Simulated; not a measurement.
# CrCuO2 (P6_3/mmc): equation of state

An exercise on one series of results from a longer session: the logs are not shown, and one member is left open.

Computed with an electronic-structure code (DFT PBE, scalar-relativistic, plane waves, PAW, unless a step's input says otherwise).

Spin polarisation is switched off on purpose; where the compound carries moments, volume, stiffness and gap are then not the real material's.

### The starting structure

The structure is hexagonal, space group P6_3/mmc (No. 194). Conventional cell: a = 2.727 Å, b = 2.727 Å, c = 12.253 Å, α = 90.00°, β = 90.00°, γ = 120.00°. Around Cr (site symmetry -3m) lie 6 O at 1.96 Å. Cu (site symmetry -6m2) is surrounded by 2 O at 1.89 Å. O (site symmetry 3m) is surrounded by 1 Cu at 1.89 Å and 3 Cr at 1.96 Å.

As a file:

```cif
data_structure
_symmetry_space_group_name_H-M 'P6_3/mmc'
_symmetry_Int_Tables_number 194
_cell_length_a 2.7273
_cell_length_b 2.7273
_cell_length_c 12.2530
_cell_angle_alpha 90.000
_cell_angle_beta 90.000
_cell_angle_gamma 120.000
_cell_volume 78.93
loop_
_atom_site_label
_atom_site_type_symbol
_atom_site_symmetry_multiplicity
_atom_site_Wyckoff_symbol
_atom_site_fract_x
_atom_site_fract_y
_atom_site_fract_z
_atom_site_occupancy
Cr1 Cr 2 a 0.00000 0.00000 0.00000 1
Cu1 Cu 2 c 0.33333 0.66667 0.25000 1
O1 O 4 f 0.33333 0.66667 0.09588 1
```

An earlier run at PBE left this cell at 9.866 Å³/atom and -0.01 GPa (12×12×4 mesh).

Volume factors to run: 0.980, 1.020, 0.960, 1.040.

Set-up of the first run:

input.yaml

```yaml
crystal:
  lattice:
    - [2.7089514969, 0.0, 0.0]
    - [-1.3544757484, 2.346020814, 0.0]
    - [0.0, 0.0, 12.1707203493]
  atoms:
    - { symbol: Cr, position: [0.0, 0.0, 0.0] }
    - { symbol: Cr, position: [0.0, 0.0, 0.5] }
    - { symbol: Cu, position: [0.3333333333, 0.6666666667, 0.25] }
    - { symbol: Cu, position: [0.6666666667, 0.3333333333, 0.75] }
    - { symbol: O, position: [0.3333333333, 0.6666666667, 0.0958815082] }
    - { symbol: O, position: [0.6666666667, 0.3333333333, 0.5958815082] }
    - { symbol: O, position: [0.3333333333, 0.6666666667, 0.4041184918] }
    - { symbol: O, position: [0.6666666667, 0.3333333333, 0.9041184918] }
basis:
  ecutwfc: 420
  ecutrho_ratio: 4
kpoints:
  mp_grid: { grid: [12, 12, 4] }
hamiltonian:
  xc: pbe
scf:
  occupations: { method: gaussian, width: 0.05 }
output:
  forces: true
  stress: true
  eigenvalues: true
relax:
  f_tol: 0.01
  max_steps: 40
  cell: { stress_tol: 0.1, fix: [volume] }
```

The run is started by

```console
dft run input.yaml --threads 1 --pin off --max-ram 2560MiB --backend cpu --events-out ev --progress --plain --runs-dir out
```

Steps of the session up to this table: Volume × 0.980; Volume × 1.020; At 0.960 of the relaxed volume; Scaling the volume by 1.040.

One table of the session follows, with a row left open; its other results are not shown here.

It belongs to the step «The fit». 

```
volume (Å³/atom)  energy (meV/atom)  pressure (GPa)
           9.471               8.79            7.39
           9.669               2.14            3.48
           9.866               0.00           -0.01
          10.063                  ?               ?
          10.260               7.62           -6.01
```

Q: Estimate the row for volume (Å³/atom) = 10.063 from the others.

Worked estimate for «energy (meV/atom)». A straight line through the neighbours (9.866, 0.00) and (10.260, 7.62) gives 0.00 + (7.62 − 0.00) × (10.063 − 9.866) / (10.260 − 9.866) = 3.81; a parabola fitted to 3 rows on both sides gives 1.83.

The run gave: energy (meV/atom): 2.00; pressure (GPa): -3.19. In «energy (meV/atom)» the line misses by +1.81 and the parabola by -0.17.

Time and hardware: 5 of the runs behind this (inputs of 8 atoms) needed 67 s to 2.8 min of wall time each (median 73 s), on one thread of Intel Xeon at 2.7 GHz. The hosts were shared, and the program was a development build.
